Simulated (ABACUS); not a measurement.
The system is GaAgSe2.

```
Ag Se Ga
1.0
    -2.99605    2.99605    5.44150
     2.99605   -2.99605    5.44150
     2.99605    2.99605   -5.44150
Ag Se Ga
2 4 2
Direct
  0.75000 0.25000 0.50000
  0.00000 0.00000 0.00000
  0.16330 0.62500 0.03830
  0.87500 0.83670 0.46170
  0.58670 0.12500 0.96170
  0.37500 0.41330 0.53830
  0.25000 0.75000 0.50000
  0.50000 0.50000 0.00000
```

```yaml
Program: ABACUS 3.10.1
Task: single point
Functional: PBE
Potentials_or_basis: PseudoDojo NC SR 0.4.1 PBE standard
Cutoff: 1361 eV
Density_cutoff: 5442 eV
Basis: DZP LCAO (the cutoffs set its grid)
k_mesh: 6 × 6 × 6
Occupations: fermi-dirac, width 0.05 eV
Spin: no spin polarisation
```

On this cell: pressure 4.7 GPa; largest force 0.738 eV/Å; band gap on the k mesh 0.64 eV, direct.

The same run follows on a disturbed copy (atoms moved at random, drawn with an rms of 0.05 Å):

```
Ag Se Ga
1.0
    -2.99605    2.99605    5.44150
     2.99605   -2.99605    5.44150
     2.99605    2.99605   -5.44150
Ag Se Ga
2 4 2
Direct
  0.74943 0.25420 0.49443
  0.00655 0.00123 0.00283
  0.17191 0.62801 0.04392
  0.86294 0.82898 0.44718
  0.57958 0.13632 0.96389
  0.37484 0.41661 0.53533
  0.25939 0.75625 0.50795
  0.49877 0.49472 0.99358
```

Problem. What does the disturbed cell give?

Solution. The energy moves by +24.2 meV/atom; pressure 5.2 GPa; largest force 1.601 eV/Å; band gap on the k mesh 0.71 eV, direct.

Forces on the atoms (eV/Å):
```
Ag   0.055  0.245 -0.105
Ag   0.000 -0.181 -0.040
Se   0.143 -1.052 -0.219
Se   0.915  0.661  0.675
Se  -0.680  1.429 -0.242
Se  -0.755  0.152 -0.162
Ga   0.131 -0.605 -0.369
Ga   0.191 -0.649  0.464
```

Stress tensor (GPa, compression positive):
```
 5.41  0.07  1.24
 0.07  5.19 -0.54
 1.24 -0.54  5.03
```

Caveats: the atomic orbitals were generated for these runs and aren't a published set; the basis of atomic orbitals isn't converged, which shifts pressures, moduli and gaps.

A k mesh can miss the band edges.

Of two timed runs behind this (PBE single point; inputs of 8 atoms), the shorter took 40 s of wall time and the longer 43 s, on 4 MPI ranks of AMD EPYC 7R43 (Zen 3). Launch command: `OMP_NUM_THREADS=1 mpirun -np 4 abacus > log`. The hosts were shared with other jobs.
